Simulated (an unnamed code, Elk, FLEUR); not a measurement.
## TaRu: 3 runs at one level of theory

```
Ta Ru
1.0
     3.05300    0.00000    0.00000
     0.00000    3.05300    0.00000
     0.00000    0.00000    3.38900
Ta Ru
1 1
Cartesian
  1.5265 1.5265 1.6945
  0.0000 0.0000 0.0000
```

Alike in all runs: task band structure; functional LDA; k mesh 9 × 9 × 8; occupations fermi-dirac, width 0.05 eV; no spin polarisation; no spin-orbit coupling. LDA stands for any of its common fits.

```csv
program and potentials,plane-wave cutoff (eV),notes,band gap (eV)
"unnamed code, all-electron LAPW, scalar-relativistic",-,-,no gap
"Elk, all-electron APW+lo",-,-,no gap
"FLEUR, all-electron, FLAPW",-,-,no gap
```

None finds a gap.

The functional is the same throughout but for its coding, so the spread measures potentials, basis and numerics; runs on potential files found faulty are left out.

Cost: 3 timed runs behind this (inputs of 2 atoms) needed 49 to 71 s of wall time each, on 1 to 2 threads of Arm Neoverse V1 or Arm Neoverse V2. The hosts were shared, and the unnamed code was a development build.
